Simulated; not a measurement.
# A series in volume per atom on NbIr

Periodic Kohn-Sham DFT of a crystal at fixed atoms; pressure and stress are positive in compression; the energy is the free energy less that of spherical unpolarised free atoms; site moments are those in the method's own spheres, positive along +z. The results are calculated, by an electronic-structure code.

Cell of the first row (space group P4/mmm, No. 123):
```
NbIr
1.0
      2.8095     0.0000     0.0000
      0.0000     2.8095     0.0000
      0.0000     0.0000     3.8108
Nb Ir
1 1
Direct
  0.50000 0.50000 0.50000
  0.00000 0.00000 0.00000
```

Settings of every row: method all-electron LAPW; functional PBE; relativity scalar; k mesh 14x14x11; filling fermi-dirac; smearing width 0.08 eV; basis error target 0.5 meV/atom; nucleus gaussian.

Atom start moment: 0 on all atoms.

Limits: no spin-orbit coupling on heavy atoms.

| row | volume per atom (Å³) | pressure (GPa) | energy less free atoms (eV/atom) |
| --- | --- | --- | --- |
| 1 | 15.04 | 19.614 | -10.1898 |
| 2 | 15.353 | 12.851 | -10.2215 |
| 3 | 15.667 | 6.77 | -10.2405 |
| 4 | 15.98 | ? | ? |
| 5 | 16.293 | -3.608 | -10.246 |

Question: what pressure and energy less free atoms should row 4 give?

Worked fit of pressure. Take u = (V_r/V)^(2/3) − 1 with V_r = 15.51 Å³ an atom, which is twice the finite (Eulerian) strain; such expansions in the strain, on which the Birch-Murnaghan equation of state is built, carry the rest volume and the bulk modulus. The shown rows have u = 0.02073, 0.00681, -0.00669, -0.0323. Least squares give pressure = 9.7298 + 451.706 × u + 1201.71 × u² GPa; a straight line predicts inner rows, each left out in turn, worse (root mean square 0.53 against 0.022 GPa). The rows lie off it by 0.004, -0.011, 0.008, -0.001 (root mean square 0.0071 GPa). The pressure vanishes at u = -0.0229, or V = 16.06 Å³ an atom, and there the bulk modulus at fixed shape and fractions is B = −V dP/dV = (2/3)(1 + u) dP/du = 258 GPa. Letting shape and atoms relax would as a rule lower it, by much in layered, chain or molecular crystals. The withheld row has u = -0.01971, so the fit gives 9.7298 + 451.706 × (-0.01971) + 1201.71 × (-0.01971)² = 1.294 GPa.

The calculation gave 1.304 GPa. The fit lies 0.010 GPa (0.043 % of the column's range) below it; its largest miss of a shown row is 0.011 GPa.

Worked fit of energy less free atoms. Take u = (V_r/V)^(2/3) − 1 with V_r = 15.51 Å³ an atom, which is twice the finite (Eulerian) strain; such expansions in the strain, on which the Birch-Murnaghan equation of state is built, carry the rest volume and the bulk modulus. The shown rows have u = 0.02073, 0.00681, -0.00669, -0.0323. Least squares give energy less free atoms = −10.23248 + 1.4165 × u + 30.911 × u² eV/atom; a straight line predicts inner rows, each left out in turn, worse (root mean square 0.014 against 0.0002 eV/atom). The rows lie off it by 0.0000, -0.0001, 0.0001, 0.0000. Its lowest point lies at u = -0.0229, or V = 16.06 Å³ an atom, and the curvature there gives the bulk modulus at fixed shape and fractions, B = (4/9)(1 + u)² E″(u)/V = 262 GPa. Letting shape and atoms relax would as a rule lower it, by much in layered, chain or molecular crystals. The withheld row has u = -0.01971, so the fit gives −10.23248 + 1.4165 × (-0.01971) + 30.911 × (-0.01971)² = -10.2484 eV/atom.

The calculation gave -10.2483 eV/atom. The fit lies 0.0001 eV/atom (0.17 % of the column's range) below it, one unit of the last digit.

Timing: 5 timed runs behind this (inputs of 2 atoms) needed 1.7 to 2.1 min of wall time each (median 1.8 min), on one thread (processor not recorded). The program was a development build.
